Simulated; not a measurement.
# IrW: a listed cell, distorted in several ways

A set of self-consistent runs on IrW under moves of single atoms, random distortions, further strains and shifts, distortions that keep the symmetry, to map its energy surface near the listed cell.

Computed with an electronic-structure code (DFT PBEsol, scalar-relativistic, plane waves, PAW, unless a step's input says otherwise).

1 further run of the same task is left out (set aside as unsound or not needed).

## 1. The structure to begin with

It takes space group Pmma (No. 51, orthorhombic). The conventional cell has a = 4.452 Å, b = 2.760 Å, c = 4.811 Å, α = 90.00°, β = 90.00°, γ = 90.00°. Ir (site symmetry mm2) is surrounded by 8 W at 2.74 to 2.77 Å and 4 Ir at 2.75 to 2.76 Å. W (site symmetry mm2) is surrounded by 8 Ir at 2.74 to 2.77 Å and 4 W at 2.75 to 2.76 Å.

Coordinates:

```cif
data_structure
_symmetry_space_group_name_H-M 'Pmma'
_symmetry_Int_Tables_number 51
_cell_length_a 4.4520
_cell_length_b 2.7600
_cell_length_c 4.8110
_cell_angle_alpha 90.000
_cell_angle_beta 90.000
_cell_angle_gamma 90.000
_cell_volume 59.12
loop_
_atom_site_label
_atom_site_type_symbol
_atom_site_symmetry_multiplicity
_atom_site_Wyckoff_symbol
_atom_site_fract_x
_atom_site_fract_y
_atom_site_fract_z
_atom_site_occupancy
Ir1 Ir 2 f 0.25000 0.50000 0.66700 1
W1 W 2 e 0.25000 0.00000 0.16700 1
```

The structure comes from the Crystallography Open Database.

## 2. A distortion that keeps the symmetry

What differs from the listed cell: strain xx, yy, zz, yz, xz, xy = -2.8, -1.3, +0.9, +0.0, +0.0, +0.0 %; atoms moved by 0.06 Å root mean square, at most 0.08 Å.

Input file input.yaml:

```yaml
crystal:
  lattice:
    - [4.32649812, 0.0, 0.0]
    - [0.0, 2.723568, 0.0]
    - [0.0, 0.0, 4.85579041]
  atoms:
    - { symbol: Ir, position: [0.25, 0.5, 0.6648702496] }
    - { symbol: Ir, position: [0.75, 0.5, 0.3351297504] }
    - { symbol: W, position: [0.25, 0.0, 0.1494918082] }
    - { symbol: W, position: [0.75, 0.0, 0.8505081918] }
basis:
  ecutwfc: 420
kpoints:
  mp_grid: { grid: [10, 16, 10] }
hamiltonian:
  xc: pbesol
scf:
  occupations: { method: gaussian, width: 0.1 }
output:
  forces: true
  stress: true
  eigenvalues: true
```

Started as:

```sh
$ dft run input.yaml --threads 1 --pin off --max-ram 1331MiB --backend cpu --events-out ev --progress --plain --runs-dir out
```

Log (excerpt; [...] marks lines left out):

```text
Warning: RAYON_NUM_THREADS=1 ignored (pool sized by the plan → 1); use --threads N
[...]
Pseudopotentials: kind: paw
Pseudopotential: Ir, paw, valence charge 17, recommended cutoff 420 eV (normal), Ir.paw
Pseudopotential: W, paw, valence charge 14, recommended cutoff 420 eV (normal), W.paw
Functional definition: PBEsol
[...]
Crystal: 4 atoms, lattice volume = 57.218 Å³
Basis set: ecut = 420 eV, 1123 PW (Γ), exchange–correlation on 60×40×72 points (8 copies of the dense FFT grid, shifted against one another)
Bands: 38, of which v1, the nominal top of the filled ones, is band 31 counted from 1 (30 counted from 0)
Symmetry: 8 space group operations
Space group: Pmma (ITA 51), of the structure as read, at distance tolerance 3.9e-5 Å
k-points: 324 of 1600
[...]
SCF iter   1: F=—  HF=-44112.116704 eV  |F-HF|=—  |Δ(HF+E_count)|=         —  Δρ=1.32e-2  dr2=1.19e-1  ethr=1.77e-3  ⟨swp⟩=5.4  Hψ=43014  notcnv=0  defer=9
[...]
SCF iter   6: F=-44112.104806 eV  HF=-44112.104806 eV  |F-HF|=7.99e-9  |Δ(HF+E_count)|=   5.27e-8  Δρ=4.37e-6  dr2=1.40e-8  ethr=1.61e-10  ⟨swp⟩=8.8  Hψ=47720  notcnv=0
[...]
SCF converged after 6 iterations
Free energy (F): -44112.104806 eV
[...]
E sigma→0 (E₀):  -44112.099177 eV
Entropy (-TS):   -0.011258 eV (-2.815 meV/atom)
Fermi energy:    24.835518 eV
[...]
--- Forces (eV/Å), atoms counted from 1 ---
  atom   1  Ir     0.00000000     0.00000000     0.65163717
  atom   2  Ir     0.00000000     0.00000000    -0.65163717
  atom   3  W      0.00000000     0.00000000     2.21314344
  atom   4  W      0.00000000     0.00000000    -2.21314344
[...]
--- Stress (GPa, compression-positive) ---
       20.090536       0.000000       0.000000
        0.000000      10.788134       0.000000
        0.000000       0.000000       6.375372
  P = ⅓ Tr σ = 12.4180 GPa (124.180 kbar)
--- Band table (eV; the first three rows and the last of 324) ---
[...]
```

Run time: 14 s. Hardware: 1 thread of an x86-64 CPU, shared host; peak memory 0.75 GiB.

## 3. A change within the space group

The change: strain xx, yy, zz, yz, xz, xy = +1.3, -2.7, -9.7, +0.0, +0.0, +0.0 %; atoms moved by 0.10 Å root mean square, at most 0.11 Å.

Input file input.yaml:

```yaml
crystal:
  lattice:
    - [4.50929724, 0.0, 0.0]
    - [0.0, 2.6841276, 0.0]
    - [0.0, 0.0, 4.34284159]
  atoms:
    - { symbol: Ir, position: [0.25, 0.5, 0.6493834693] }
    - { symbol: Ir, position: [0.75, 0.5, 0.3506165307] }
    - { symbol: W, position: [0.25, 0.0, 0.1434681397] }
    - { symbol: W, position: [0.75, 0.0, 0.8565318603] }
basis:
  ecutwfc: 420
kpoints:
  mp_grid: { grid: [10, 16, 10] }
hamiltonian:
  xc: pbesol
scf:
  occupations: { method: gaussian, width: 0.1 }
output:
  forces: true
  stress: true
  eigenvalues: true
```

Started as:

```sh
$ dft run input.yaml --threads 1 --pin off --max-ram 1331MiB --backend cpu --events-out ev --progress --plain --runs-dir out
```

Log (excerpt; [...] marks lines left out):

```text
Warning: RAYON_NUM_THREADS=1 ignored (pool sized by the plan → 1); use --threads N
[...]
[... 4 set-up lines as earlier in the session ...]
[...]
Crystal: 4 atoms, lattice volume = 52.564 Å³
Basis set: ecut = 420 eV, 1053 PW (Γ), exchange–correlation on 64×36×60 points (8 copies of the dense FFT grid, shifted against one another)
Bands: 38, of which v1, the nominal top of the filled ones, is band 31 counted from 1 (30 counted from 0)
[... 1 set-up line as earlier in the session ...]
Space group: Pmma (ITA 51), of the structure as read, at distance tolerance 3.7e-5 Å
k-points: 324 of 1600
[...]
SCF iter   1: F=—  HF=-44110.182628 eV  |F-HF|=—  |Δ(HF+E_count)|=         —  Δρ=1.21e-2  dr2=7.64e-2  ethr=1.77e-3  ⟨swp⟩=5.4  Hψ=44631  notcnv=0  defer=12
[...]
SCF iter   6: F=-44110.170530 eV  HF=-44110.170530 eV  |F-HF|=4.41e-9  |Δ(HF+E_count)|=   3.78e-8  Δρ=3.79e-6  dr2=8.18e-9  ethr=1.61e-10  ⟨swp⟩=8.5  Hψ=47313  notcnv=0
[...]
SCF converged after 6 iterations
Free energy (F): -44110.170530 eV
[...]
E sigma→0 (E₀):  -44110.165233 eV
Entropy (-TS):   -0.010595 eV (-2.649 meV/atom)
Fermi energy:    27.633824 eV
[...]
--- Forces (eV/Å), atoms counted from 1 ---
  atom   1  Ir     0.00000000    -0.00000000     1.52304436
  atom   2  Ir    -0.00000000     0.00000000    -1.52304436
  atom   3  W     -0.00000000    -0.00000000     2.99092905
  atom   4  W      0.00000000     0.00000000    -2.99092905
[...]
--- Stress (GPa, compression-positive) ---
       30.788796      -0.000000      -0.000000
       -0.000000      47.512315      -0.000000
       -0.000000      -0.000000     102.447901
  P = ⅓ Tr σ = 60.2497 GPa (602.497 kbar)
--- Band table (eV; the first three rows and the last of 324) ---
[...]
```

It took 13 s on 1 thread of an x86-64 CPU, shared host; peak memory 0.73 GiB.

## 4. One atom moved

Against the listed cell: atom 1 (Ir) moved by 0.38 Å.

Input file input.yaml:

```yaml
crystal:
  lattice:
    - [4.452, 0.0, 0.0]
    - [0.0, 2.76, 0.0]
    - [0.0, 0.0, 4.811]
  atoms:
    - { symbol: Ir, position: [0.25, 0.5, 0.7449463729] }
    - { symbol: Ir, position: [0.75, 0.5, 0.333] }
    - { symbol: W, position: [0.25, 0.0, 0.167] }
    - { symbol: W, position: [0.75, 0.0, 0.833] }
basis:
  ecutwfc: 420
kpoints:
  mp_grid: { grid: [8, 14, 8] }
hamiltonian:
  xc: pbesol
scf:
  occupations: { method: gaussian, width: 0.1 }
output:
  forces: true
  stress: true
  eigenvalues: true
  populations: true
```

Started as:

```sh
$ dft run input.yaml --threads 1 --pin off --max-ram 1331MiB --backend cpu --events-out ev --progress --plain --runs-dir out
```

Log (excerpt; [...] marks lines left out):

```text
Warning: RAYON_NUM_THREADS=1 ignored (pool sized by the plan → 1); use --threads N
[...]
[... 4 set-up lines as earlier in the session ...]
[...]
Crystal: 4 atoms, lattice volume = 59.115 Å³
Basis set: ecut = 420 eV, 1163 PW (Γ), exchange–correlation on 60×40×72 points (8 copies of the dense FFT grid, shifted against one another)
Bands: 38, of which v1, the nominal top of the filled ones, is band 31 counted from 1 (30 counted from 0)
Symmetry: 4 space group operations
Space group: Pmm2 (ITA 25), of the structure as read, at distance tolerance 3.9e-5 Å
k-points: 200 of 896 (time reversal used)
[...]
SCF converged after 6 iterations
Free energy (F): -44111.534777 eV
[...]
E sigma→0 (E₀):  -44111.528906 eV
Entropy (-TS):   -0.011742 eV (-2.936 meV/atom)
Fermi energy:    24.146166 eV
[...]
--- Forces (eV/Å), atoms counted from 1 ---
  atom   1  Ir     0.00000000     0.00000000    -6.05511403
  atom   2  Ir     0.00000000     0.00000000     0.84953009
  atom   3  W      0.00000000     0.00000000     4.66499327
  atom   4  W      0.00000000     0.00000000     0.54066426
[...]
--- Stress (GPa, compression-positive) ---
        4.761984       0.000000       0.000000
        0.000000       8.019179       0.000000
        0.000000       0.000000      18.134140
  P = ⅓ Tr σ = 10.3051 GPa (103.051 kbar)
--- Band table (eV; the first three rows and the last of 200) ---
[...]
--- Löwdin populations: 4 sites ---
  site symbol       q [e]
     0     Ir     16.7113
     1     Ir     16.7577
     2      W     13.9269
     3      W     13.9592
  spilling = 0.010401 (of n_electrons = 62.000000)
```

Wall time 19 s (1 thread of an x86-64 CPU, shared host); peak memory 0.6 GiB.

Per atom:

```csv
atom,Löwdin electrons
Ir1,16.71
Ir2,16.76
W3,13.93
W4,13.96
```

The Löwdin counts miss 0.64 of the 62 electrons, which the atomic orbitals do not span, so they are no charges.

Sizes of the forces (eV/Å): Ir1 6.06, Ir2 0.85, W3 4.66, W4 0.54.

## 5. A change within the space group

What differs from the listed cell: strain xx, yy, zz, yz, xz, xy = -1.7, -0.2, +5.0, +0.0, +0.0, +0.0 %; atoms moved by 0.10 Å root mean square, at most 0.13 Å.

Input file input.yaml:

```yaml
crystal:
  lattice:
    - [4.37506944, 0.0, 0.0]
    - [0.0, 2.7540384, 0.0]
    - [0.0, 0.0, 5.05289708]
  atoms:
    - { symbol: Ir, position: [0.25, 0.5, 0.6398615853] }
    - { symbol: Ir, position: [0.75, 0.5, 0.3601384147] }
    - { symbol: W, position: [0.25, 0.0, 0.1782958865] }
    - { symbol: W, position: [0.75, 0.0, 0.8217041135] }
basis:
  ecutwfc: 420
kpoints:
  mp_grid: { grid: [10, 16, 10] }
hamiltonian:
  xc: pbesol
scf:
  occupations: { method: gaussian, width: 0.1 }
output:
  forces: true
  stress: true
  eigenvalues: true
```

Started as:

```sh
$ dft run input.yaml --threads 1 --pin off --max-ram 1331MiB --backend cpu --events-out ev --progress --plain --runs-dir out
```

Log (excerpt; [...] marks lines left out):

```text
Warning: RAYON_NUM_THREADS=1 ignored (pool sized by the plan → 1); use --threads N
[...]
[... 4 set-up lines as earlier in the session ...]
[...]
Crystal: 4 atoms, lattice volume = 60.883 Å³
Basis set: ecut = 420 eV, 1207 PW (Γ), exchange–correlation on 60×40×72 points (8 copies of the dense FFT grid, shifted against one another)
Bands: 38, of which v1, the nominal top of the filled ones, is band 31 counted from 1 (30 counted from 0)
[... 2 set-up lines as earlier in the session ...]
k-points: 324 of 1600
[...]
SCF iter   1: F=—  HF=-44111.672187 eV  |F-HF|=—  |Δ(HF+E_count)|=         —  Δρ=1.12e-2  dr2=8.63e-2  ethr=1.77e-3  ⟨swp⟩=5.3  Hψ=42061  notcnv=0  defer=5
[...]
SCF iter   6: F=-44111.667543 eV  HF=-44111.667543 eV  |F-HF|=4.07e-10  |Δ(HF+E_count)|=   6.11e-9  Δρ=2.85e-6  dr2=3.15e-9  ethr=1.61e-10  ⟨swp⟩=7.9  Hψ=45340  notcnv=0
[...]
SCF converged after 6 iterations
Free energy (F): -44111.667543 eV
[...]
E sigma→0 (E₀):  -44111.658251 eV
Entropy (-TS):   -0.018585 eV (-4.646 meV/atom)
Fermi energy:    23.055537 eV
[...]
--- Forces (eV/Å), atoms counted from 1 ---
  atom   1  Ir     0.00000000    -0.00000000     2.88881225
  atom   2  Ir    -0.00000000     0.00000000    -2.88881225
  atom   3  W     -0.00000000    -0.00000000    -0.87479644
  atom   4  W      0.00000000     0.00000000     0.87479644
[...]
--- Stress (GPa, compression-positive) ---
        5.237436      -0.000000      -0.000000
       -0.000000      -6.283326      -0.000000
       -0.000000      -0.000000     -16.125598
  P = ⅓ Tr σ = -5.7238 GPa (-57.238 kbar)
--- Band table (eV; the first three rows and the last of 324) ---
[...]
```

It took 14 s on 1 thread of an x86-64 CPU, shared host; peak memory 0.78 GiB.

(Continued in part 2 of 2.)
